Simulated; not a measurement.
Input and command of a calculation (plane waves; scalar-relativistic PAW potentials unless the input names others):

```yaml
crystal:
  lattice:
    - [3.091975146, 0.0, 0.0]
    - [-1.545987573, 2.6777290243, 0.0]
    - [0.0, 0.0, 5.074277924]
  atoms:
    - { symbol: Si, position: [0.3333333333, 0.6666666667, 0.0045797602] }
    - { symbol: Si, position: [0.6666666667, 0.3333333333, 0.5045797602] }
    - { symbol: C, position: [0.3333333333, 0.6666666667, 0.3804202398] }
    - { symbol: C, position: [0.6666666667, 0.3333333333, 0.8804202398] }
basis:
  ecutwfc: 420
kpoints:
  mp_grid: { grid: [12, 12, 6] }
hamiltonian:
  xc: pbe
  hubbard: { sites: [{ species: C, l: p, u_eff: 20.0 }] }
scf:
  occupations: { method: fixed }
  max_iter: 50
output:
  forces: true
  eigenvalues: true
  stress: true
```

```bash
dft run input.yaml --threads 1 --pin off --max-ram 3072MiB --backend cpu --events-out ev --progress --plain --runs-dir out
```

Abridged log:
```
Basis set: ecut = 420 eV, 809 PW (Γ), exchange–correlation on 48×48×72 points (8 copies of the dense FFT grid, shifted against one another)
Bands: 12, of which v1, the nominal top of the filled ones, is band 8 counted from 1 (7 counted from 0)
Symmetry: 12 space group operations
k-points: 76 of 864 (time reversal used)
SCF iter   1: F=—  HF=-1737.743511 eV  |F-HF|=—  |Δ(HF+E_count)|=         —  Δρ=7.97e-2  dr2=2.78e0  ethr=3.10e-3  ⟨swp⟩=5.0  Hψ=5227  notcnv=0  defer=142
SCF iter   2: F=—  HF=-1743.394342 eV  |F-HF|=—  |Δ(HF+E_count)|=    5.65e0  Δρ=5.17e-2  dr2=1.35e0  ethr=3.10e-3  ⟨swp⟩=2.0  Hψ=2291  notcnv=0  defer=123
SCF iter   3: F=—  HF=-1747.844231 eV  |F-HF|=—  |Δ(HF+E_count)|=    4.45e0  Δρ=2.18e-2  dr2=2.10e-1  ethr=3.10e-3  ⟨swp⟩=4.1  Hψ=3154  notcnv=0  defer=131
SCF iter   4: F=—  HF=-1747.782112 eV  |F-HF|=—  |Δ(HF+E_count)|=   6.21e-2  Δρ=5.94e-3  dr2=1.68e-2  ethr=1.31e-3  ⟨swp⟩=2.2  Hψ=2146  notcnv=0  defer=138
SCF iter   5: F=—  HF=-1747.786478 eV  |F-HF|=—  |Δ(HF+E_count)|=   4.37e-3  Δρ=1.68e-3  dr2=1.29e-3  ethr=1.05e-4  ⟨swp⟩=2.1  Hψ=1649  notcnv=0  defer=148
SCF iter   6: F=—  HF=-1747.787003 eV  |F-HF|=—  |Δ(HF+E_count)|=   5.26e-4  Δρ=2.41e-4  dr2=2.64e-5  ethr=8.07e-6  ⟨swp⟩=2.0  Hψ=1673  notcnv=0  defer=148
SCF iter   7: F=—  HF=-1747.787015 eV  |F-HF|=—  |Δ(HF+E_count)|=   1.16e-5  Δρ=3.00e-5  dr2=2.04e-7  ethr=1.65e-7  ⟨swp⟩=2.0  Hψ=1515  notcnv=0  defer=38
SCF iter   8: F=-1747.787016 eV  HF=-1747.787016 eV  |F-HF|=2.07e-8  |Δ(HF+E_count)|=   6.27e-7  Δρ=1.11e-5  dr2=3.95e-8  ethr=6.25e-10  ⟨swp⟩=8.4  Hψ=6001  notcnv=0
SCF 1 converged in 8 iterations: F = -1747.787016 eV  dr2 = 3.95e-8
SCF converged after 8 iterations
Free energy (F): -1747.787016 eV
Harris-Foulkes:  -1747.787016 eV  (|F-HF|=2.07e-8)
Internal energy: -1747.787016 eV  (E = F + TS)
E sigma→0 (E₀):  -1747.787016 eV
Fermi energy:    6.534341 eV
--- Forces (eV/Å), atoms counted from 1 ---
  atom   1  Si     0.00000000     0.00000000    -0.16716286
  atom   2  Si     0.00000000     0.00000000    -0.16716286
  atom   3  C      0.00000000     0.00000000     0.16693074
  atom   4  C      0.00000000     0.00000000     0.16693074
--- Stress (GPa, compression-positive) ---
      -22.674229       0.000000       0.000000
        0.000000     -22.674229       0.000000
        0.000000       0.000000     -28.536474
  P = ⅓ Tr σ = -24.6283 GPa (-246.283 kbar)
Occupation matrices written to <dir>
```

Task: Find the fault.

Result: The fault is an enormous or negative U (hamiltonian.hubbard: not typed → {"sites": [{"species": "C", "l": "p", "u_eff": 20.0}]}, the first being the value of the sound run). Setting it back cures it. The run converged all the same, with an energy at zero smearing 6.6 eV/atom above the reference's (the Hamiltonian itself differs), pressure -24.63 GPa, largest force 0.167 eV/Å, gap on the mesh 4.52 eV, so convergence alone doesn't show that an input is right. A reference run on usual settings, whose relaxation ended at this geometry, converged, and the end of its own relaxation has pressure 0.00 GPa, largest force 0.000 eV/Å, gap on the mesh 2.31 eV.

The run took 5.1 s on 1 thread of Intel(R) Xeon(R) Platinum 8375C CPU @ 2.90GHz (Ice Lake), on a shared host, peak memory 0.39 GiB.